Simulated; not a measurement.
# Nb3SnS6: gradients and densities at the nuclei, part 2 of 3

Aim: the electric field gradients, contact densities and, where there is spin, contact fields at the nuclei of Nb3SnS6, and how far they depend on positions and on the level of theory. The cell is a computed entry of the Materials Project. Planned: a single point, then r2SCAN, then PBE, rigid cores.

DFT, PBE, plane-wave PAW, default files, scalar-relativistic, as far as a step names no other. The steps go on from the part before.

**3. Functional r2SCAN**

Contents of input.yaml:

```yaml
crystal:
  lattice:
    - [5.8501732363, 0.0, 0.0]
    - [-2.9250866182, 5.0663986392, 0.0]
    - [0.0, 0.0, 14.45335667]
  atoms:
    - { symbol: Nb, position: [0.3333333333, 0.6666666667, 0.99893401] }
    - { symbol: Nb, position: [0.0, 0.0, 0.0] }
    - { symbol: Nb, position: [0.6666666667, 0.3333333333, 0.00106599] }
    - { symbol: Nb, position: [0.3333333333, 0.6666666667, 0.50106599] }
    - { symbol: Nb, position: [0.0, 0.0, 0.5] }
    - { symbol: Nb, position: [0.6666666667, 0.3333333333, 0.49893401] }
    - { symbol: Sn, position: [0.3333333333, 0.6666666667, 0.25] }
    - { symbol: Sn, position: [0.6666666667, 0.3333333333, 0.75] }
    - { symbol: S, position: [0.66755061, 0.66728447, 0.39225285] }
    - { symbol: S, position: [0.66728447, 0.66755061, 0.60774715] }
    - { symbol: S, position: [0.00026614, 0.66755061, 0.89225285] }
    - { symbol: S, position: [0.66728447, 0.99973386, 0.89225285] }
    - { symbol: S, position: [0.66755061, 0.00026614, 0.10774715] }
    - { symbol: S, position: [0.33271553, 0.00026614, 0.39225285] }
    - { symbol: S, position: [0.00026614, 0.33271553, 0.60774715] }
    - { symbol: S, position: [0.33244939, 0.99973386, 0.60774715] }
    - { symbol: S, position: [0.99973386, 0.66728447, 0.10774715] }
    - { symbol: S, position: [0.33244939, 0.33271553, 0.89225285] }
    - { symbol: S, position: [0.99973386, 0.33244939, 0.39225285] }
    - { symbol: S, position: [0.33271553, 0.33244939, 0.10774715] }
kpoints:
  mp_grid: { grid: [7, 7, 3] }
scf:
  occupations: { method: fermi_dirac, width: 0.05 }
hamiltonian:
  xc: r2scan
  pseudopotentials: { kind: paw }
output:
  forces: true
  stress: true
  populations: true
  efg:
    quadrupole_moments_barn: { Nb: -0.32, Sn: -0.132, S: -0.0694 }
    contact_densities: true
```

The run is started by

```sh
$ dft run input.yaml --threads 1 --pin off --max-ram 2560MiB --backend cpu --events-out ev --progress --plain --runs-dir out
```

Output:

```text
Warning: RAYON_NUM_THREADS=1 ignored (pool sized by the plan → 1); use --threads N
Nb, Sn: output.efg is read without spin–orbit coupling, which moves field gradients at and beside such atoms by some per cent and up to a factor of two; PAW files take it under magnetization.noncollinear and magnetization.spin_orbit
Engine: dft, x86_64-unknown-linux-gnu
Pseudopotentials: kind: paw
Pseudopotential: Nb, paw, valence charge 13, recommended cutoff 500 eV (meta_gga), Nb.paw
Pseudopotential: Sn, paw, valence charge 14, recommended cutoff 500 eV (meta_gga), Sn.paw
Pseudopotential: S, paw, valence charge 6, recommended cutoff 500 eV (meta_gga), S.paw
Functional definition: r2SCAN
  parameter k0 = 0.174
  parameter k1 = 0.065
  parameter a1 = 4.9479
  exchange = r2scan_x(k0 = k0, k1 = k1, a1 = a1)
  correlation = r2scan_c
Crystal: 20 atoms, lattice volume = 428.388 Å³
Basis set: ecut = 500 eV, 10985 PW (Γ), exchange–correlation on 180×180×432 points (64 copies of the dense FFT grid, shifted against one another)
Bands: 109, of which v1, the nominal top of the filled ones, is band 89 counted from 1 (88 counted from 0)
Symmetry: 12 space group operations
Space group: P6322 (ITA 182), of the structure as read, at distance tolerance 7.5e-5 Å
k-points: 16 of 147 (time reversal used)
Non-local potential: Nb, projectors of the file, l = 0: 3, l = 1: 2, l = 2: 2, l = 3: 1
Non-local potential: Sn, projectors of the file, l = 0: 2, l = 1: 2, l = 2: 2, l = 3: 2
Non-local potential: S, projectors of the file, l = 0: 2, l = 1: 2, l = 2: 2
PAW form: soft (Blöchl's): semilocal exchange-correlation on the pseudo side does not see the compensation charge
PAW frozen core: Nb, regenerated for the run's functional (the file was generated under x = pbe(κ = 0.804, μ = 0.2195149727645171), c = pbe(β = 0.06672455060314922))
PAW frozen core: Sn, regenerated for the run's functional (the file was generated under x = pbe(κ = 0.804, μ = 0.2195149727645171), c = pbe(β = 0.06672455060314922))
PAW frozen core: S, regenerated for the run's functional (the file was generated under x = pbe(κ = 0.804, μ = 0.2195149727645171), c = pbe(β = 0.06672455060314922))
PAW one-centre angular grid: Nb, 590 points (default); XC on 160 Gauss nodes
PAW one-centre angular grid: Sn, 590 points (default); XC on 249 of its mesh's 2787 points in the sphere
PAW one-centre angular grid: S, 302 points (default); XC on 160 Gauss nodes
Initial density: superposition of atomic densities (neutral atoms: chi_scale 0, normalization atom), corrected by the library's trained network
Initial wavefunctions: pseudopotential atomic-orbital guess
Functional: x = r2scan, c = r2scan; τ floored in thin density (d = 2e-4 eV/Å³)
SCF iter   1: F=—  HF=-50352.267454 eV  |F-HF|=—  |Δ(HF+E_count)|=         —  Δρ=8.71e-3  dr2=3.97e-1  dr2_τ=2.34e-1  ethr=1.77e-3  ⟨swp⟩=6.8  Hψ=6972  notcnv=0  defer=32
preconditioner: auto → LDOS  [metal: Δε(μ)=0.011 eV  Ē_g=8.308 eV  σ=0.050 eV  W_gap=0.05  n_scr=94 (ndim 8)  ℏωp=18.8 eV  f_vac=0.088  D(μ)=6.65/eV (n_scr^D=36)  β→1.0]
SCF iter   2: F=—  HF=-50352.522805 eV  |F-HF|=—  |Δ(HF+E_count)|=   2.55e-1  Δρ=4.41e-3  dr2=1.42e-1  dr2_τ=3.45e-2  ethr=2.23e-4  ⟨swp⟩=3.0  Hψ=3553  notcnv=0  defer=211
SCF iter   3: F=—  HF=-50352.501310 eV  |F-HF|=—  |Δ(HF+E_count)|=   2.15e-2  Δρ=1.01e-3  dr2=6.71e-3  dr2_τ=5.55e-4  ethr=8.00e-5  ⟨swp⟩=2.1  Hψ=2297  notcnv=0  defer=211
SCF iter   4: F=—  HF=-50352.501553 eV  |F-HF|=—  |Δ(HF+E_count)|=   2.43e-4  Δρ=2.08e-4  dr2=1.60e-4  dr2_τ=2.28e-5  ethr=3.77e-6  ⟨swp⟩=2.0  Hψ=2407  notcnv=0  defer=211
SCF iter   5: F=—  HF=-50352.501545 eV  |F-HF|=—  |Δ(HF+E_count)|=   7.50e-6  Δρ=4.48e-5  dr2=7.55e-6  dr2_τ=5.91e-7  ethr=8.98e-8  ⟨swp⟩=2.0  Hψ=2951  notcnv=0  defer=211
SCF iter   6: F=—  HF=-50352.501517 eV  |F-HF|=—  |Δ(HF+E_count)|=   2.88e-5  Δρ=1.94e-5  dr2=2.48e-6  dr2_τ=9.41e-8  ethr=4.24e-9  ⟨swp⟩=2.0  Hψ=3000  notcnv=0  defer=211
SCF iter   7: F=—  HF=-50352.501517 eV  |F-HF|=—  |Δ(HF+E_count)|=   3.91e-8  Δρ=6.18e-6  dr2=1.71e-7  dr2_τ=6.60e-9  ethr=1.39e-9  ⟨swp⟩=2.0  Hψ=2833  notcnv=0  defer=211
SCF iter   8: F=-50352.501517 eV  HF=-50352.501517 eV  |F-HF|=1.08e-9  |Δ(HF+E_count)|=   1.60e-7  Δρ=2.01e-6  dr2=1.86e-8  dr2_τ=1.23e-9  ethr=5.62e-11  ⟨swp⟩=10.9  Hψ=7516  notcnv=0
SCF 1 converged in 8 iterations: F = -50352.501517 eV  dr2 = 1.86e-8
SCF converged after 8 iterations
Free energy (F): -50352.501517 eV
Harris-Foulkes:  -50352.501517 eV  (|F-HF|=1.08e-9)
Internal energy: -50352.451158 eV  (E = F + TS)
E sigma→0 (E₀):  -50352.476337 eV
Entropy (-TS):   -0.050359 eV (-2.518 meV/atom)
Fermi energy:    8.989638 eV
--- Per-component energies (eV) ---
  E_band       = -1325.174303
  E_kinetic    = 4012.640399
  E_local      = -12622.020029  (includes V_loc(G=0)·N_el)
  E_nonlocal   = 979.849536
  E_hartree    = 5167.732490
  E_xc         = -2874.614069
  E_vxc        = -2767.835191  (∫ρ·V_xc dr)
  E_paw        = -34161.303183  (= ΣΔE_a)
  E_vpaw       = -1417.310755  (= ΣTr[D̂ρ^β])
  E_aug_tail   = 0.000039  (compensation charges beyond the density's cutoff)
  E_vtau       = 154.029377  (kinetic-family band-sum trace: ∫τ·v_τ [+ j·A + Jᵃ·Aᵃ] dr)
  E_ewald      = -10853.735195
  E_core_change = -1.001146  (= ΣΔE_core)
  E_smearing   = -0.050359  (= −TS)
  E_closure    = -0.000000  (closes the sum)
  Σ components = -50352.501517   (vs F -50352.501517, Δ=0.00e0)
--- Forces (eV/Å), atoms counted from 1 ---
  atom   1  Nb     0.00000000     0.00000000    -0.01606199
  atom   2  Nb     0.00000000     0.00000000     0.00000000
  atom   3  Nb     0.00000000     0.00000000     0.01606199
  atom   4  Nb    -0.00000000    -0.00000000     0.01606199
  atom   5  Nb    -0.00000000    -0.00000000     0.00000000
  atom   6  Nb    -0.00000000    -0.00000000    -0.01606199
  atom   7  Sn    -0.00000000     0.00000000    -0.00000000
  atom   8  Sn     0.00000000    -0.00000000    -0.00000000
  atom   9  S     -0.01702087     0.00364652     0.15926820
  atom  10  S      0.01166841    -0.01291725    -0.15926820
  atom  11  S     -0.01166841    -0.01291725     0.15926820
  atom  12  S     -0.00535246     0.01656377     0.15926820
  atom  13  S     -0.00535246    -0.01656377    -0.15926820
  atom  14  S      0.00535246    -0.01656377     0.15926820
  atom  15  S     -0.01702087    -0.00364652    -0.15926820
  atom  16  S      0.00535246     0.01656377    -0.15926820
  atom  17  S      0.01702087     0.00364652    -0.15926820
  atom  18  S      0.01702087    -0.00364652     0.15926820
  atom  19  S      0.01166841     0.01291725     0.15926820
  atom  20  S     -0.01166841     0.01291725    -0.15926820
  max |Σ_I F_I| component: 1.39e-17 eV/Å
--- Stress (GPa, compression-positive) ---
       -1.115892      -0.000000       0.000000
       -0.000000      -1.115892       0.000000
       -0.000000       0.000000      -0.990502
  P = ⅓ Tr σ = -1.0741 GPa (-10.741 kbar)
--- PAW observables at the nuclei: V_zz in 10²¹ V/m², potentials from the cell's mean, atoms counted from 1 ---
  atom   1  Nb V_zz =    -3.730880   η = 0.0000   by run symmetry: allowed   C_q = +28.8679 MHz
            electrostatic potential = -6133.604714 V   contact ρ = 540512.297160 e/Å³
  atom   2  Nb V_zz =    -2.491736   η = 0.0000   by run symmetry: allowed   C_q = +19.2800 MHz
            electrostatic potential = -6133.573531 V   contact ρ = 540512.008339 e/Å³
  atom   3  Nb V_zz =    -3.730880   η = 0.0000   by run symmetry: allowed   C_q = +28.8679 MHz
            electrostatic potential = -6133.604714 V   contact ρ = 540512.297160 e/Å³
  atom   4  Nb V_zz =    -3.730880   η = 0.0000   by run symmetry: allowed   C_q = +28.8679 MHz
            electrostatic potential = -6133.604714 V   contact ρ = 540512.297160 e/Å³
  atom   5  Nb V_zz =    -2.491736   η = 0.0000   by run symmetry: allowed   C_q = +19.2800 MHz
            electrostatic potential = -6133.573531 V   contact ρ = 540512.008339 e/Å³
  atom   6  Nb V_zz =    -3.730880   η = 0.0000   by run symmetry: allowed   C_q = +28.8679 MHz
            electrostatic potential = -6133.604714 V   contact ρ = 540512.297160 e/Å³
  atom   7  Sn V_zz =    -1.916324   η = 0.0000   by run symmetry: allowed   C_q = +6.1164 MHz
            electrostatic potential = -8171.271763 V   contact ρ = 1235713.073878 e/Å³
  atom   8  Sn V_zz =    -1.916324   η = 0.0000   by run symmetry: allowed   C_q = +6.1164 MHz
            electrostatic potential = -8171.271763 V   contact ρ = 1235713.073878 e/Å³
  atom   9  S  V_zz =    +3.110302   η = 0.4025   by run symmetry: allowed   C_q = -5.2194 MHz
            electrostatic potential = -1634.854599 V   contact ρ = 19738.282483 e/Å³
  atom  10  S  V_zz =    +3.110302   η = 0.4025   by run symmetry: allowed   C_q = -5.2194 MHz
            electrostatic potential = -1634.854599 V   contact ρ = 19738.282483 e/Å³
  atom  11  S  V_zz =    +3.110302   η = 0.4025   by run symmetry: allowed   C_q = -5.2194 MHz
            electrostatic potential = -1634.854599 V   contact ρ = 19738.282483 e/Å³
  atom  12  S  V_zz =    +3.110302   η = 0.4025   by run symmetry: allowed   C_q = -5.2194 MHz
            electrostatic potential = -1634.854599 V   contact ρ = 19738.282483 e/Å³
  atom  13  S  V_zz =    +3.110302   η = 0.4025   by run symmetry: allowed   C_q = -5.2194 MHz
            electrostatic potential = -1634.854599 V   contact ρ = 19738.282483 e/Å³
  atom  14  S  V_zz =    +3.110302   η = 0.4025   by run symmetry: allowed   C_q = -5.2194 MHz
            electrostatic potential = -1634.854599 V   contact ρ = 19738.282483 e/Å³
  atom  15  S  V_zz =    +3.110302   η = 0.4025   by run symmetry: allowed   C_q = -5.2194 MHz
            electrostatic potential = -1634.854599 V   contact ρ = 19738.282483 e/Å³
  atom  16  S  V_zz =    +3.110302   η = 0.4025   by run symmetry: allowed   C_q = -5.2194 MHz
            electrostatic potential = -1634.854599 V   contact ρ = 19738.282483 e/Å³
  atom  17  S  V_zz =    +3.110302   η = 0.4025   by run symmetry: allowed   C_q = -5.2194 MHz
            electrostatic potential = -1634.854599 V   contact ρ = 19738.282483 e/Å³
  atom  18  S  V_zz =    +3.110302   η = 0.4025   by run symmetry: allowed   C_q = -5.2194 MHz
            electrostatic potential = -1634.854599 V   contact ρ = 19738.282483 e/Å³
  atom  19  S  V_zz =    +3.110302   η = 0.4025   by run symmetry: allowed   C_q = -5.2194 MHz
            electrostatic potential = -1634.854599 V   contact ρ = 19738.282483 e/Å³
  atom  20  S  V_zz =    +3.110302   η = 0.4025   by run symmetry: allowed   C_q = -5.2194 MHz
            electrostatic potential = -1634.854599 V   contact ρ = 19738.282483 e/Å³
--- Band table (eV; the first three rows and the last of 16) ---
  k-point 0: bands = ["-48.0059", "-48.0058", "-47.9690", "-47.9690", "-47.9570", "-47.9570", "-23.4735", "-23.4735", "-23.4735", "-23.4735", "-23.4264", "-23.4264", "-23.4186", "-23.4186", "-23.4186", "-23.4186", "-23.3431", "-23.3431", "-23.3223", "-23.3222", "-23.2008", "-23.2008", "-23.2008", "-23.2008", "-13.4900", "-13.4900", "-13.4900", "-13.4900", "-13.4756", "-13.4754", "-13.4733", "-13.4733", "-13.4733", "-13.4733", "-5.9615", "-5.8384", "-4.8682", "-4.6442", "-4.1848", "-4.1848", "-4.1629", "-4.1629", "-4.0368", "-4.0368", "-4.0117", "-4.0117", "0.7660", "1.5859", "2.7417", "3.4128", "3.4128", "3.4675", "3.4675", "3.6166", "3.9286", "4.1159", "4.1860", "4.1860", "4.5034", "4.5034", "4.5615", "4.6330", "4.6330", "4.7520", "4.7520", "4.7624", "5.3031", "5.5666", "5.7198", "5.8194", "5.8194", "5.9683", "5.9683", "6.1148", "6.1148", "6.1823", "6.1823", "6.5989", "6.8345", "6.9664", "6.9664", "6.9709", "6.9709", "8.7077", "9.1520", "9.1520", "9.2112", "9.2112", "9.5268", "9.9695", "10.7232", "10.7232", "10.8282", "10.8660", "10.8662", "10.8758", "10.9851", "10.9851", "11.5461", "11.5461", "11.5702", "11.5702", "11.6491", "11.6491", "11.7177", "11.7177", "12.3972", "12.3972", "12.7130"]
  k-point 1: bands = ["-48.0059", "-48.0058", "-47.9690", "-47.9690", "-47.9570", "-47.9570", "-23.4735", "-23.4735", "-23.4735", "-23.4735", "-23.4264", "-23.4264", "-23.4186", "-23.4186", "-23.4186", "-23.4186", "-23.3431", "-23.3431", "-23.3222", "-23.3222", "-23.2008", "-23.2008", "-23.2008", "-23.2008", "-13.4900", "-13.4900", "-13.4900", "-13.4899", "-13.4755", "-13.4754", "-13.4733", "-13.4733", "-13.4733", "-13.4733", "-5.9344", "-5.8734", "-4.8089", "-4.6975", "-4.1938", "-4.1850", "-4.1627", "-4.1475", "-4.0538", "-4.0370", "-4.0115", "-4.0011", "0.9196", "1.3037", "3.0274", "3.3646", "3.3854", "3.4248", "3.4834", "3.5183", "4.0022", "4.0840", "4.2441", "4.2956", "4.4225", "4.4594", "4.6169", "4.6598", "4.6847", "4.6955", "4.7262", "4.7946", "5.2832", "5.4297", "5.7618", "5.7844", "5.8588", "5.9556", "5.9950", "6.0370", "6.0995", "6.1134", "6.1890", "6.2538", "6.9643", "6.9670", "6.9698", "6.9717", "7.6031", "8.3589", "9.1559", "9.1813", "9.1948", "9.2318", "9.6832", "9.8888", "10.4013", "10.4851", "10.8359", "10.8522", "10.8732", "10.8755", "11.1651", "11.4398", "11.5512", "11.5515", "11.5628", "11.5665", "11.6718", "11.6916", "11.7159", "11.7508", "12.1372", "12.5977", "12.7745"]
  k-point 2: bands = ["-48.0041", "-48.0041", "-47.9697", "-47.9697", "-47.9581", "-47.9581", "-23.5005", "-23.5005", "-23.4904", "-23.4904", "-23.4217", "-23.4217", "-23.3850", "-23.3850", "-23.3795", "-23.3795", "-23.3453", "-23.3453", "-23.3248", "-23.3248", "-23.2245", "-23.2245", "-23.2062", "-23.2062", "-13.4901", "-13.4900", "-13.4900", "-13.4900", "-13.4756", "-13.4754", "-13.4733", "-13.4733", "-13.4733", "-13.4733", "-5.8775", "-5.7544", "-4.8344", "-4.6150", "-4.2589", "-4.2373", "-4.2184", "-4.2083", "-4.0761", "-4.0661", "-4.0361", "-4.0289", "0.8212", "1.5390", "2.8114", "3.3837", "3.4453", "3.5037", "3.5917", "3.6089", "3.7413", "3.7442", "4.0471", "4.2846", "4.3377", "4.5235", "4.5634", "4.7044", "4.9059", "5.0898", "5.1723", "5.2088", "5.3146", "5.4246", "5.5724", "5.7749", "5.7866", "5.9470", "6.0391", "6.1174", "6.1579", "6.2722", "6.3346", "6.3443", "6.8105", "6.8123", "6.8238", "6.8459", "7.1387", "8.4073", "8.8699", "8.9459", "8.9934", "9.1309", "9.4331", "9.6051", "10.6651", "10.7709", "10.9684", "11.0553", "11.1340", "11.1877", "11.1908", "11.3756", "11.4361", "11.4561", "11.5796", "11.6016", "11.6402", "11.6816", "11.7298", "11.7536", "12.3322", "12.3396", "12.6410"]
  k-point 15: bands = ["-47.9938", "-47.9938", "-47.9711", "-47.9711", "-47.9671", "-47.9671", "-23.4914", "-23.4914", "-23.4870", "-23.4869", "-23.4197", "-23.4197", "-23.3905", "-23.3905", "-23.3553", "-23.3553", "-23.3462", "-23.3462", "-23.2717", "-23.2717", "-23.2687", "-23.2687", "-23.2489", "-23.2489", "-13.4902", "-13.4902", "-13.4902", "-13.4901", "-13.4754", "-13.4754", "-13.4732", "-13.4732", "-13.4732", "-13.4732", "-5.0934", "-5.0372", "-4.7897", "-4.7355", "-4.6937", "-4.6617", "-4.4138", "-4.3513", "-4.2967", "-4.2434", "-4.2394", "-4.1967", "1.2270", "1.2842", "3.0820", "3.1200", "3.3279", "3.4700", "3.6885", "3.8256", "4.0420", "4.1342", "4.3232", "4.3635", "4.4459", "4.4661", "4.5160", "4.5282", "4.6758", "4.7995", "5.3931", "5.5106", "5.5328", "5.6039", "5.8261", "5.8470", "5.9195", "5.9634", "6.0462", "6.2800", "6.3038", "6.5228", "6.7037", "6.7293", "6.7899", "6.8088", "6.8401", "6.8647", "7.4288", "7.5240", "8.1664", "8.2410", "8.3039", "8.3617", "8.4046", "8.4474", "10.7503", "10.8566", "10.9416", "11.1457", "11.3124", "11.4129", "11.4751", "11.5130", "11.5460", "11.6273", "11.6738", "11.6975", "12.0107", "12.0713", "12.1452", "12.2861", "12.4305", "12.4588", "12.5068"]
--- Löwdin populations: 20 sites ---
  site symbol       q [e]
     0     Nb     12.6229
     1     Nb     12.6388
     2     Nb     12.6229
     3     Nb     12.6229
     4     Nb     12.6388
     5     Nb     12.6229
     6     Sn     13.3953
     7     Sn     13.3953
     8      S      6.1920
     9      S      6.1920
    10      S      6.1920
    11      S      6.1920
    12      S      6.1920
    13      S      6.1920
    14      S      6.1920
    15      S      6.1920
    16      S      6.1920
    17      S      6.1920
    18      S      6.1920
    19      S      6.1920
  spilling = 0.006386 (of n_electrons = 178.000000)
```

Run time: 2.1 min. Hardware: 1 thread of Intel Xeon Platinum 8488C (Sapphire Rapids), shared host; peak memory 1.8 GiB.

State: no gap over 0.1 eV on the mesh, largest force 0.160 eV/Å, pressure -1.1 GPa.

Beside the values of step 2 (V_zz in 10²¹ V/m²):

```tsv
site	atoms	V_zz, PBE	V_zz, r2SCAN	η, PBE	η, r2SCAN
Nb1	1, 3, 4, …	-3.95	-3.73	0.00	0.00
Nb2	2, 5	-2.75	-2.49	0.00	0.00
Sn	7, 8	-2.28	-1.92	0.00	0.00
S	9, 10, 11, …	3.16	3.11	0.47	0.40
```

The sizes of the gradients above 0.15 moved by 8 % in the median, 16 % at the site that moves most (small gradients counted from 0.15; Sn, -2.28 to -1.92). The cutoff follows the datasets, from 420 to 500 eV.

[end of part 2 of 3]
